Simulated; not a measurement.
The cell is COD entry 1509200, as deposited and not checked against the literature; nothing was relaxed.

AgAsSe$_{2}$: DFT, PBE, all-electron PAW with datasets made for the crystal, scalar-relativistic.

```yaml
crystal:
  lattice:
    - [1.9575001178, 1.13016322, 6.792]
    - [-1.9575001178, 1.13016322, 6.792]
    - [0.0, -2.2603264399, 6.792]
  atoms:
    - { symbol: Ag, position: [0.5, 0.5, 0.5] }
    - { symbol: As, position: [0.0, 0.0, 0.0] }
    - { symbol: Se, position: [0.26, 0.26, 0.26] }
    - { symbol: Se, position: [0.74, 0.74, 0.74] }
kpoints:
  mp_grid: { grid: [8, 8, 8] }
  band_path:
    path:
      - [0.0, 0.0, 0.0]
      - [0.5, 0.5, 0.5]
      - [0.8148748623, 0.1851251377, 0.5]
      - [0.5, -0.1851251377, 0.1851251377]
      - [0.5, 0.0, 0.0]
      - [0.0, 0.0, 0.0]
      - [0.3425625689, -0.3425625689, 0.0]
      - [0.6574374311, 0.0, 0.3425625689]
      - [0.5, 0.0, 0.5]
    npoints: 8
scf:
  occupations: { method: fermi_dirac, width: 0.01 }
hamiltonian:
  xc: pbe
  pseudopotentials: { kind: all_electron, datasets: crystal }
output:
  forces: true
  stress: true
  eigenvalues: true
  efg: { contact_densities: true }
```

Output:

```
basis.fft_grid_basis auto: the FFT boxes are laid along the combinations [[1, 0, -1], [0, 1, -1], [0, 0, 1]] of the cell's own vectors, 3.915, 3.915 and 7.158 Å long. The dense box has 24×24×45 points. Along the cell's own vectors, as sized, it would have 45×45×45, 3.52 times as many. Of the 12 symmetry operations that the crystal satisfies within crystal.symmetry.tolerance (time reversal apart; of a slab, those that keep its plane) the dense box along the cell's own vectors carries 12, and the one as laid loses 8 of those. basis.fft_grid_basis: typed keeps the cell's own vectors: state it where this run's energies or levels are differenced outside the engine with another run's, or held beside a run that keeps those vectors.
hamiltonian.pseudopotentials.datasets: crystal makes datasets for this crystal and solves the spheres of its atoms anew in each pass: cutoff 320.0 eV, the density's 1280.0 eV; for an error of 0.50 meV an atom under PBE, 2.0 meV for the cell; an energy difference from a run of another recipe may be off by several times the error for the cell, under r2SCAN by more, where some 0.1 meV an atom stays at smaller errors; As in spheres of 1.334 Å, 15 of its electrons in bands; Se in spheres of 1.376 Å, 16 of its electrons in bands; Ag in spheres of 1.376 Å, 19 of its electrons in bands
Ag: output.efg is read without spin–orbit coupling, which moves field gradients at and beside such atoms by some per cent and up to a factor of two; PAW files take it under magnetization.noncollinear and magnetization.spin_orbit
Engine: dft
Pseudopotentials: kind: all_electron
Pseudopotential: Ag, paw, valence charge 19, recommended cutoff 320 eV (normal), Koelling and Harmon's equation, gaussian nucleus
Pseudopotential: As, paw, valence charge 15, recommended cutoff 320 eV (normal), Koelling and Harmon's equation, gaussian nucleus
Pseudopotential: Se, paw, valence charge 16, recommended cutoff 320 eV (normal), Koelling and Harmon's equation, gaussian nucleus
Functional definition: PBE
  parameter kappa = 0.804
  parameter beta = 0.06672455060314922
  exchange = pbe_x(kappa = kappa, mu = beta*pi^2/3)
  correlation = pbe_c(beta = beta)
Crystal: 4 atoms, lattice volume = 90.155 Å³
Basis set: ecut = 320 eV, 1189 PW (Γ), FFT grids on a1−a3, a2−a3, a3, exchange–correlation on 48×48×90 points (8 copies of the dense FFT grid, shifted against one another)
Bands: 40, of which v1, the nominal top of the filled ones, is band 33 counted from 1 (32 counted from 0)
Symmetry: 12 space group operations
Space group: R-3m (ITA 166), of the structure as read, at distance tolerance 4.5e-5 Å
k-points: 65 of 512
Non-local potential: Ag, projectors of the file, l = 0: 3, l = 1: 2, l = 2: 2
Non-local potential: As, projectors of the file, l = 0: 1, l = 1: 1, l = 2: 3
Non-local potential: Se, projectors of the file, l = 0: 1, l = 1: 1, l = 2: 3
PAW form: soft (Blöchl's): semilocal exchange-correlation on the pseudo side does not see the compensation charge
PAW one-centre angular grid: Ag, 590 points (default); XC on its mesh's 1875 points in the sphere
PAW one-centre angular grid: As, 590 points (default); XC on its mesh's 1899 points in the sphere
PAW one-centre angular grid: Se, 590 points (default); XC on its mesh's 1903 points in the sphere
Initial density: superposition of atomic densities (neutral atoms: chi_scale 0, normalization atom)
Initial wavefunctions: pseudopotential atomic-orbital guess
Functional: x = pbe(κ = 0.804, μ = 0.2195149727645171), c = pbe(β = 0.06672455060314922)
iter 1 solved again at ethr=1.50e-3 eV; its pass at ethr=1.00e-1 eV (dr2=9.90e-1 eV) is discarded
SCF iter   1: F=—  HF=-338432.059518 eV  |F-HF|=—  |Δ(HF+E_count)|=         —  Δρ=2.61e-2  dr2=1.15e0  ethr=1.50e-3  ⟨swp⟩=5.1  Hψ=13399  notcnv=0
preconditioner: auto → Resta (q_TF=auto, 2.590 Å⁻¹)  ε∞=6.0  [insulator: Δε(μ)=0.076 eV  Ē_g=9.216 eV  σ=0.010 eV  W_gap=0.94  n_scr=28 (ndim 8)  ℏωp=20.7 eV  f_vac=0.014  D(μ)=0.04/eV (n_scr^D=0)  ε∞_Penn≈6.0]
SCF iter   2: F=—  HF=-338431.818775 eV  |F-HF|=—  |Δ(HF+E_count)|=   2.41e-1  Δρ=1.14e-2  dr2=1.71e-1  ethr=1.50e-3  ⟨swp⟩=3.1  Hψ=6130  notcnv=0  defer=1
SCF iter   3: F=—  HF=-338431.777125 eV  |F-HF|=—  |Δ(HF+E_count)|=   4.17e-2  Δρ=5.31e-3  dr2=3.97e-2  ethr=2.59e-4  ⟨swp⟩=3.6  Hψ=6791  notcnv=0  defer=8
SCF iter   4: F=—  HF=-338431.767764 eV  |F-HF|=—  |Δ(HF+E_count)|=   9.36e-3  Δρ=2.96e-3  dr2=5.19e-3  ethr=6.02e-5  ⟨swp⟩=4.1  Hψ=6606  notcnv=0  defer=17
SCF iter   5: F=—  HF=-338431.773387 eV  |F-HF|=—  |Δ(HF+E_count)|=   5.62e-3  Δρ=1.45e-3  dr2=1.48e-3  ethr=7.87e-6  ⟨swp⟩=3.5  Hψ=5616  notcnv=0  defer=17
SCF iter   6: F=—  HF=-338431.773220 eV  |F-HF|=—  |Δ(HF+E_count)|=   1.67e-4  Δρ=6.06e-4  dr2=2.87e-4  ethr=2.25e-6  ⟨swp⟩=3.2  Hψ=5959  notcnv=0  defer=13
iter 7 solved again at ethr=2.29e-8 eV; its pass at ethr=4.35e-7 eV (dr2=1.51e-5 eV) is discarded
SCF iter   7: F=—  HF=-338431.773222 eV  |F-HF|=—  |Δ(HF+E_count)|=   2.35e-6  Δρ=1.18e-4  dr2=1.55e-5  ethr=2.29e-8  ⟨swp⟩=2.2  Hψ=11155  notcnv=0  defer=9
SCF iter   8: F=—  HF=-338431.773233 eV  |F-HF|=—  |Δ(HF+E_count)|=   1.09e-5  Δρ=1.56e-4  dr2=2.55e-5  ethr=2.29e-8  ⟨swp⟩=3.2  Hψ=5970  notcnv=0  defer=6
SCF iter   9: F=—  HF=-338431.773237 eV  |F-HF|=—  |Δ(HF+E_count)|=   4.00e-6  Δρ=5.00e-5  dr2=3.35e-6  ethr=2.29e-8  ⟨swp⟩=3.1  Hψ=6209  notcnv=0  defer=7
SCF iter  10: F=—  HF=-338431.773235 eV  |F-HF|=—  |Δ(HF+E_count)|=   1.78e-6  Δρ=4.74e-5  dr2=1.88e-6  ethr=5.08e-9  ⟨swp⟩=3.1  Hψ=6014  notcnv=0  defer=5
SCF iter  11: F=—  HF=-338431.773235 eV  |F-HF|=—  |Δ(HF+E_count)|=   1.18e-7  Δρ=8.02e-6  dr2=5.97e-8  ethr=2.85e-9  ⟨swp⟩=3.1  Hψ=5657  notcnv=0  defer=5
SCF iter  12: F=-338431.773235 eV  HF=-338431.773235 eV  |F-HF|=2.47e-8  |Δ(HF+E_count)|=   6.04e-8  Δρ=7.36e-6  dr2=5.59e-8  ethr=9.05e-11  ⟨swp⟩=3.1  Hψ=6345  notcnv=0  defer=5
SCF 1 converged in 12 iterations: F = -338431.773236 eV  dr2 = 5.59e-8
  Residual-converged pass: ⟨swp⟩=3.0  Hψ=3717  notcnv=0  max |occ|·‖R‖ = 6.6e-6 eV (tolerance 6.7e-6 eV)  dr2=5.60e-8  dr2_onsite=2.22e-8  max |Δocc| = 2.3e-10
  greatest PAW one-centre occupation: 1.000 electrons in one spin orbital (limit 2), on the Ag atom at site 0 (counted from 0), in its partial waves of l = 0
NSCF: frozen V_eff on 65 k-points
SCF converged after 12 iterations
Free energy (F): -338431.773236 eV
Harris-Foulkes:  -338431.773236 eV  (|F-HF|=2.47e-8)
Internal energy: -338431.773103 eV  (E = F + TS)
E sigma→0 (E₀):  -338431.773169 eV
Entropy (-TS):   -0.000132 eV (-0.033 meV/atom)
Past the cutoff: the bands carry plane waves up to 1.75 times it, of which those up to 1.5 times it add -0.000492 eV an atom, each by itself; the spheres take 0.000378 eV an atom off the energy for waves past 1.75 times it
By the cutoff:   a pressure is off by up to 0.007 GPa (1.2 times the spheres' own share and the shells' term, over an atom's volume, and 0.004 GPa: a bound that held against runs at twice the plane waves)
Past the cutoffs: a stress includes 0.0019 GPa for waves and charges beyond them, in addition to the slope of what the spheres take
In the spheres:  the bands' charges fall short by 8.7e-7 e at most (sound up to 1e-3)
Fermi energy:    10.921603 eV
--- Per-component energies (eV) ---
  The terms above E_closure are by the made datasets' own strengths, without shells solved beside the bands.
--- Forces (eV/Å), atoms counted from 1 ---
  atom   1  Ag     0.00000000     0.00000000     0.00000000
  atom   2  As    -0.00000000    -0.00000000     0.00000000
  atom   3  Se     0.00000000    -0.00000000    -0.61226407
  atom   4  Se    -0.00000000     0.00000000     0.61226407
  max |Σ_I F_I| component: 2.31e-18 eV/Å
--- Stress (GPa, compression-positive) ---
       -0.503422       0.000000       0.000000
        0.000000      -0.503422      -0.000000
        0.000000      -0.000000      -0.833215
  P = ⅓ Tr σ = -0.6134 GPa (-6.134 kbar)
--- PAW observables at the nuclei: V_zz in 10²¹ V/m², potentials from the cell's mean, atoms counted from 1 ---
  atom   1  Ag V_zz =    -1.400808   η = 0.0000   by run symmetry: allowed
            electrostatic potential = -7476.054456 V   contact ρ = 948370.792701 e/Å³
  atom   2  As V_zz =    -0.329658   η = 0.0000   by run symmetry: allowed
            electrostatic potential = -4514.613183 V   contact ρ = 235626.698527 e/Å³
  atom   3  Se V_zz =    -0.717214   η = 0.0000   by run symmetry: allowed
            electrostatic potential = -4711.464597 V   contact ρ = 262963.133648 e/Å³
  atom   4  Se V_zz =    -0.717214   η = 0.0000   by run symmetry: allowed
            electrostatic potential = -4711.464597 V   contact ρ = 262963.133648 e/Å³
--- Band table (eV; the first three rows and the last of 65) ---
  k-point 0: bands = ["-80.1572", "-43.6738", "-43.6623", "-43.6623", "-36.8409", "-36.8409", "-36.8408", "-36.8408", "-36.8385", "-36.8385", "-36.8381", "-36.8381", "-36.8369", "-36.8368", "-25.5938", "-25.5938", "-25.5920", "-25.5908", "-25.5908", "-4.0491", "-2.0993", "1.7847", "6.9505", "6.9505", "6.9711", "7.4184", "7.4184", "8.1579", "8.5704", "8.5704", "8.9706", "9.9376", "9.9376", "11.3073", "12.3394", "12.3394"]
  k-point 1: bands = ["-80.1572", "-43.6737", "-43.6626", "-43.6623", "-36.8409", "-36.8408", "-36.8408", "-36.8408", "-36.8385", "-36.8385", "-36.8381", "-36.8381", "-36.8369", "-36.8368", "-25.5938", "-25.5935", "-25.5918", "-25.5910", "-25.5908", "-3.8940", "-2.0370", "1.6938", "6.5660", "6.8885", "6.9234", "7.3280", "7.3864", "7.4923", "8.3976", "8.5978", "9.0286", "9.8470", "10.0443", "11.4980", "12.5690", "12.7017"]
  k-point 2: bands = ["-80.1572", "-43.6737", "-43.6633", "-43.6625", "-36.8409", "-36.8408", "-36.8407", "-36.8407", "-36.8385", "-36.8385", "-36.8382", "-36.8381", "-36.8368", "-36.8367", "-25.5939", "-25.5930", "-25.5915", "-25.5913", "-25.5909", "-3.4472", "-1.8884", "1.2859", "5.9693", "6.5437", "6.7393", "7.0209", "7.3438", "7.4293", "7.6908", "8.1444", "9.0589", "9.5750", "10.3828", "11.8157", "13.3469", "13.4428"]
  k-point 64: bands = ["-80.1572", "-43.6738", "-43.6623", "-43.6623", "-36.8409", "-36.8409", "-36.8408", "-36.8408", "-36.8385", "-36.8385", "-36.8381", "-36.8381", "-36.8369", "-36.8368", "-25.5938", "-25.5938", "-25.5920", "-25.5908", "-25.5908", "-3.9726", "-2.3078", "2.1646", "6.5301", "6.9337", "6.9337", "7.4173", "7.4173", "7.7975", "8.8692", "8.8692", "9.4302", "9.4302", "9.5915", "10.9036", "12.7868", "12.7868"]
```

Timing: the run behind this (4 atoms in its input) took 2 min of wall time on one thread (processor not recorded). The program was a development build.
